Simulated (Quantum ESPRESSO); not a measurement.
**VClO under changes of volume**

One of the cells (16.445 Å³/atom); the others are scaled copies at fixed shape and fractional positions:

```
CELL_PARAMETERS angstrom
3.30000 0.00000 0.00000
0.00000 3.78000 0.00000
0.00000 0.00000 7.91000
ATOMIC_POSITIONS crystal
V 0.50000 0.00000 0.88520
V 0.00000 0.50000 0.11480
Cl 0.00000 0.00000 0.67210
Cl 0.50000 0.50000 0.32790
O 0.00000 0.00000 0.04580
O 0.50000 0.50000 0.95420
```

* Program: Quantum ESPRESSO 7.5
* Functional: PBEsol
* Potentials or basis: GBRV 1.5 PBEsol
* Cutoff: 612 eV
* Density cutoff: 4898 eV
* k mesh: 7 × 6 × 3
* Occupations: fermi-dirac, width 0.05 eV
* Spin: collinear spin, ferromagnetic start
* Starting moments: [2.0, 2.0, 0.0, 0.0, 0.0, 0.0] μB

```tsv
volume (Å³/atom)	energy over the lowest point (meV/atom)	pressure (GPa)
15.458	?	?
15.787	1.51	2.0
16.116	0.00	-0.5
16.445	3.40	-2.8
16.774	11.18	-4.8
17.103	22.91	-6.6
17.432	38.14	-8.2
```

Question: What does the run at 15.458 Å³/atom give?

Answer: Energy over the lowest point 8.49 meV/atom; pressure 4.8 GPa.

Worked out: A Birch-Murnaghan fit of order 3 (a polynomial in V^(-2/3)) to the other rows has its minimum at 16.05 Å³/atom with B0 = V·E''(V) = 119 GPa and B' = 4.4 at fixed shape and positions, which overstates the stiffness. It gives 8.51 meV/atom at 15.458 Å³/atom, against the run's 8.49, and -dE/dV = 4.8 GPa, against 4.8.

Energies are extrapolated to zero smearing.

Run times: 7 timed runs behind this (PBEsol single point; inputs of 6 atoms) needed 52 to 62 s of wall time each (median 54 s), on 2 MPI ranks of Intel Xeon 6975P-C (Granite Rapids). Launch command: `OMP_NUM_THREADS=1 mpirun -n 2 pw.x -nk 2 -in pw.in > pw.out`. The hosts were shared with other jobs, which can slow a run.
